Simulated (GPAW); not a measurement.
# Cu3Pd (Pm-3m) in GPAW: further runs

Aim: see how the results for Cu3Pd move with the level of theory and the settings. Levels: PBEsol, PBEsol+D3, PBEsol+D3(BJ). Tasks: relaxation of cell and atoms.

All numbers are computed with GPAW 26.7.0; they aren't measurements. Logs are shortened: lines on timing, memory, paths and dates and some standing lists are left out, and cuts for length are marked. The log counts tension as positive stress, the text compression.

## (1) Starting point

The structure is cubic, space group Pm-3m (No. 221). The conventional cell has a = 3.690 Å, b = 3.690 Å, c = 3.690 Å, α = 90.00°, β = 90.00°, γ = 90.00°. Around Pd (site symmetry m-3m) lie 12 Cu at 2.61 Å. Cu (site symmetry 4/mmm) is surrounded by 4 Pd at 2.61 Å and 8 Cu at 2.61 Å.

## (2) Relaxation of cell and atoms, PBEsol

run.py reads:

```python
from ase import Atoms
from ase.filters import FrechetCellFilter
from ase.io import write
from ase.optimize import BFGS
from gpaw import GPAW, PW, setup_paths

setup_paths.insert(0, '.')

atoms = Atoms(['Pd', 'Cu', 'Cu', 'Cu'],
              cell=[[3.69, 0.0, 0.0],
                    [0.0, 3.69, 0.0],
                    [0.0, 0.0, 3.69]],
              scaled_positions=[[0.0, 0.0, 0.0],
                                [0.5, 0.5, 0.0],
                                [0.5, 0.0, 0.5],
                                [0.0, 0.5, 0.5]],
              pbc=True)

calc = GPAW(mode=PW(600),
            xc='PBEsol',
            kpts={'size': (7, 7, 7), 'gamma': True},
            occupations={'name': 'fermi-dirac', 'width': 0.05},
            nbands=45,
            convergence={'density': 1e-05, 'forces': 0.0001},
            maxiter=150,
            txt='gpaw.txt')
atoms.calc = calc
opt = BFGS(FrechetCellFilter(atoms), trajectory='relax.traj', logfile='-')
done = opt.run(fmax=0.02, steps=60)
calc.write('gs.gpw')
write('result.traj', atoms)
print('Converged:', done)
print('Cell:', atoms.cell.cellpar().round(4))
print('Volume:', round(atoms.get_volume(), 4))
print(atoms.get_scaled_positions().round(5))
```

Potentials or basis: PAW data sets generated in the run's folder for this functional, pw.

The run is started by

```console
$ gpaw-setup -f PBEsol Cu Pd
$ OMP_NUM_THREADS=1 python run.py
```

gpaw.txt:

```text
__  _  _
 | _ |_)|_||  |
 |__||  | ||/\| - 26.7.0

Input parameters:
  mode=PW(ecut=600.0),
  convergence={'density': 1e-05, 'forces': 0.0001},
  kpts=MonkhorstPack(size=(7, 7, 7), gamma=True),
  maxiter=150,
  nbands=45,
  occupations=Occupations(name='fermi-dirac', width=0.05),
  xc=XC(name='PBEsol')

Diagonalizing LCAO Hamiltonian
Converting LCAO to pw mode
   .--------.
  /|        |
 * |        |
 | |        |
 |Cu        |
 | .-Cu-----.
 |/   Cu   /
 Pd-------*

Atoms  # Å, Bohr magnetons
|   | symbol |        x |        y |        z |    initial magnetic moments |
|---|--------|----------|----------|----------|-----------------------------|
| 0 |     Pd | 0.000000 | 0.000000 | 0.000000 | ( 0.0000,  0.0000,  0.0000) |
| 1 |     Cu | 1.845000 | 1.845000 | 0.000000 | ( 0.0000,  0.0000,  0.0000) |
| 2 |     Cu | 1.845000 | 0.000000 | 1.845000 | ( 0.0000,  0.0000,  0.0000) |
| 3 |     Cu | 0.000000 | 1.845000 | 1.845000 | ( 0.0000,  0.0000,  0.0000) |

Unit cell  # Å
| periodic |        x |        y |        z |  lengths |    angles |
|----------|----------|----------|----------|----------|-----------|
|      yes | 3.690000 | 0.000000 | 0.000000 | 3.690000 | 90.000000 |
|      yes | 0.000000 | 3.690000 | 0.000000 | 3.690000 | 90.000000 |
|      yes | 0.000000 | 0.000000 | 3.690000 | 3.690000 | 90.000000 |

Number of symmetries: 48
Symmetry operations  # r_c * U_cc + t_c -> r_c
|    | kind |            matrix            |
|----|------|------------------------------|
|  0 |  E   |  1, 0, 0,  0, 1, 0,  0, 0, 1 |
|  1 |  σ   |  1, 0, 0,  0, 1, 0,  0, 0,-1 |
|  2 |  σ   |  1, 0, 0,  0, 0, 1,  0, 1, 0 |
|  3 |  C4  |  1, 0, 0,  0, 0, 1,  0,-1, 0 |
|  4 |  C4  |  1, 0, 0,  0, 0,-1,  0, 1, 0 |
|  5 |  σ   |  1, 0, 0,  0, 0,-1,  0,-1, 0 |
|  6 |  σ   |  1, 0, 0,  0,-1, 0,  0, 0, 1 |
|  7 |  C2  |  1, 0, 0,  0,-1, 0,  0, 0,-1 |
|  8 |  σ   |  0, 1, 0,  1, 0, 0,  0, 0, 1 |
|  9 |  C2  |  0, 1, 0,  1, 0, 0,  0, 0,-1 |
| 10 |  C3  |  0, 1, 0,  0, 0, 1,  1, 0, 0 |
| 11 |  S6  |  0, 1, 0,  0, 0, 1, -1, 0, 0 |
| 12 |  S6  |  0, 1, 0,  0, 0,-1,  1, 0, 0 |
| 13 |  C3  |  0, 1, 0,  0, 0,-1, -1, 0, 0 |
[... 238 lines left out ...]
Forces  # eV/Ang
|        x |        y |        z |
|----------|----------|----------|
|  0.00000 |  0.00000 |  0.00000 |  # Pd   0
| -0.00000 | -0.00000 |  0.00000 |  # Cu   1
| -0.00000 |  0.00000 | -0.00000 |  # Cu   2
|  0.00000 | -0.00000 | -0.00000 |  # Cu   3

Interpolating wave functions to new cell
   .--------.
  /|        |
 * |        |
 |Cu        |
 | |  Cu    |
 | .--------.
 |/    Cu  /
 Pd-------*

Atoms  # Å, Bohr magnetons
|   | symbol |        x |        y |        z |    initial magnetic moments |
|---|--------|----------|----------|----------|-----------------------------|
| 0 |     Pd | 0.000000 | 0.000000 | 0.000000 | ( 0.0000,  0.0000,  0.0000) |
| 1 |     Cu | 1.843351 | 1.843351 | 0.000000 | ( 0.0000,  0.0000,  0.0000) |
| 2 |     Cu | 1.843351 | 0.000000 | 1.843351 | ( 0.0000,  0.0000,  0.0000) |
| 3 |     Cu | 0.000000 | 1.843351 | 1.843351 | ( 0.0000,  0.0000,  0.0000) |

Unit cell  # Å
| periodic |        x |        y |        z |  lengths |    angles |
|----------|----------|----------|----------|----------|-----------|
|      yes | 3.686702 | 0.000000 | 0.000000 | 3.686702 | 90.000000 |
|      yes | 0.000000 | 3.686702 | 0.000000 | 3.686702 | 90.000000 |
|      yes | 0.000000 | 0.000000 | 3.686702 | 3.686702 | 90.000000 |

Number of symmetries: 48
Symmetry operations  # r_c * U_cc + t_c -> r_c
|    | kind |            matrix            |
|----|------|------------------------------|
|  0 |  E   |  1, 0, 0,  0, 1, 0,  0, 0, 1 |
|  1 |  σ   |  1, 0, 0,  0, 1, 0,  0, 0,-1 |
|  2 |  σ   |  1, 0, 0,  0, 0, 1,  0, 1, 0 |
|  3 |  C4  |  1, 0, 0,  0, 0, 1,  0,-1, 0 |
|  4 |  C4  |  1, 0, 0,  0, 0,-1,  0, 1, 0 |
|  5 |  σ   |  1, 0, 0,  0, 0,-1,  0,-1, 0 |
|  6 |  σ   |  1, 0, 0,  0,-1, 0,  0, 0, 1 |
|  7 |  C2  |  1, 0, 0,  0,-1, 0,  0, 0,-1 |
|  8 |  σ   |  0, 1, 0,  1, 0, 0,  0, 0, 1 |
|  9 |  C2  |  0, 1, 0,  1, 0, 0,  0, 0,-1 |
| 10 |  C3  |  0, 1, 0,  0, 0, 1,  1, 0, 0 |
| 11 |  S6  |  0, 1, 0,  0, 0, 1, -1, 0, 0 |
| 12 |  S6  |  0, 1, 0,  0, 0,-1,  1, 0, 0 |
| 13 |  C3  |  0, 1, 0,  0, 0,-1, -1, 0, 0 |
[... 235 lines left out ...]
Forces  # eV/Ang
|        x |        y |        z |
|----------|----------|----------|
|  0.00000 |  0.00000 |  0.00000 |  # Pd   0
| -0.00000 | -0.00000 | -0.00000 |  # Cu   1
|  0.00000 |  0.00000 | -0.00000 |  # Cu   2
|  0.00000 |  0.00000 |  0.00000 |  # Cu   3

Interpolating wave functions to new cell

        Cu
            Cu
             Cu
       Pd

Atoms  # Å, Bohr magnetons
|   | symbol |         x |        y |         z |    initial magnetic moments |
|---|--------|-----------|----------|-----------|-----------------------------|
| 0 |     Pd |  0.000000 | 0.000000 |  0.000000 | ( 0.0000,  0.0000,  0.0000) |
| 1 |     Cu |  1.832862 | 1.832862 | -0.000000 | ( 0.0000,  0.0000,  0.0000) |
| 2 |     Cu |  1.832862 | 0.000000 |  1.832862 | ( 0.0000,  0.0000,  0.0000) |
| 3 |     Cu | -0.000000 | 1.832862 |  1.832862 | ( 0.0000,  0.0000,  0.0000) |

Unit cell  # Å
| periodic |         x |         y |        z |  lengths |    angles |
|----------|-----------|-----------|----------|----------|-----------|
|      yes |  3.665724 | -0.000000 | 0.000000 | 3.665724 | 90.000000 |
|      yes | -0.000000 |  3.665724 | 0.000000 | 3.665724 | 90.000000 |
|      yes |  0.000000 | -0.000000 | 3.665724 | 3.665724 | 90.000000 |

Number of symmetries: 48
Symmetry operations  # r_c * U_cc + t_c -> r_c
|    | kind |            matrix            |
|----|------|------------------------------|
|  0 |  E   |  1, 0, 0,  0, 1, 0,  0, 0, 1 |
|  1 |  σ   |  1, 0, 0,  0, 1, 0,  0, 0,-1 |
|  2 |  σ   |  1, 0, 0,  0, 0, 1,  0, 1, 0 |
|  3 |  C4  |  1, 0, 0,  0, 0, 1,  0,-1, 0 |
|  4 |  C4  |  1, 0, 0,  0, 0,-1,  0, 1, 0 |
|  5 |  σ   |  1, 0, 0,  0, 0,-1,  0,-1, 0 |
|  6 |  σ   |  1, 0, 0,  0,-1, 0,  0, 0, 1 |
|  7 |  C2  |  1, 0, 0,  0,-1, 0,  0, 0,-1 |
|  8 |  σ   |  0, 1, 0,  1, 0, 0,  0, 0, 1 |
|  9 |  C2  |  0, 1, 0,  1, 0, 0,  0, 0,-1 |
| 10 |  C3  |  0, 1, 0,  0, 0, 1,  1, 0, 0 |
| 11 |  S6  |  0, 1, 0,  0, 0, 1, -1, 0, 0 |
| 12 |  S6  |  0, 1, 0,  0, 0,-1,  1, 0, 0 |
| 13 |  C3  |  0, 1, 0,  0, 0,-1, -1, 0, 0 |
[... 221 lines left out ...]
|         30 |        20.669 |     0.000 |
|         31 |        20.669 |     0.000 |
|        ... |               |           |
|         44 |        33.833 |     0.000 |

No gap
No difference between direct/indirect transitions

Stress tensor  # eV/Ang^3
|         x |         y |         z |
|-----------|-----------|-----------|
| -0.000496 |  0.000000 |  0.000000 |
|  0.000000 | -0.000496 |  0.000000 |
|  0.000000 |  0.000000 | -0.000496 |

Forces  # eV/Ang
|        x |        y |       z |
|----------|----------|---------|
|  0.00000 |  0.00000 | 0.00000 |  # Pd   0
|  0.00000 |  0.00000 | 0.00000 |  # Cu   1
|  0.00000 | -0.00000 | 0.00000 |  # Cu   2
| -0.00000 |  0.00000 | 0.00000 |  # Cu   3

# Writing to gs.gpw (mode='')
```

stdout:

```text
Step          Energy          fmax
BFGS:    0      -17.671628        0.250392
BFGS:    1      -17.673970        0.216468
BFGS:    2      -17.680395        0.006109
Converged: True
Cell: [ 3.6657  3.6657  3.6657 90.     90.     90.    ]
Volume: 49.2583
[[0.  0.  0. ]
 [0.5 0.5 0. ]
 [0.5 0.  0.5]
 [0.  0.5 0.5]]
```

Run time: 1.9 min. Hardware: 1 thread of Arm Neoverse V1, shared host; peak memory 0.21 GiB.

Results:

```
Free energy                            : -17.6804 eV
Relaxed volume                         : 12.31 Å³/atom
Relaxed cell                           : a = 3.666 Å, b = 3.666 Å, c = 3.666 Å, α = 90.00°, β = 90.00°, γ = 90.00°
Space group after relaxing (to 0.05 Å) : Pm-3m (No. 221)
Energy gained by relaxing              : 2.2 meV/atom
Ionic steps                            : 3
Pressure after relaxing                : 0.1 GPa
Band gap on the k mesh                 : none (metal or under the smearing width)
```

Step by step:
```
step  energy change (eV)  largest force (eV/Å)  pressure (GPa)  volume (Å³)
   1              0.0000                0.0000           -3.19        50.24
   2             -0.0024                0.0000           -2.77        50.11
   3             -0.0089                0.0000            0.08        49.26
```

Final structure:
```
CELL_PARAMETERS angstrom
3.66572 0.00000 0.00000
0.00000 3.66572 0.00000
0.00000 0.00000 3.66572
ATOMIC_POSITIONS crystal
Pd 0.00000 0.00000 0.00000
Cu 0.50000 0.50000 0.00000
Cu 0.50000 0.00000 0.50000
Cu 0.00000 0.50000 0.50000
```

Levels at points of the mesh, in eV from the Fermi level:
```csv
k point,band 21,band 22,band 23,band 24,band 25,band 26,band 27,band 28
"(0.00, 0.00, 0.00)",-0.85,-0.40,-0.40,-0.40,2.03,2.03,2.03,8.41
```

Caveat: with these Cu and Au data sets, volumes or pressures lay over 1.5 % or 2 GPa off other programs in two to four cells of ten; the real-space grid changes only in steps as the cell moves.

(Continued in part 2 of 2.)
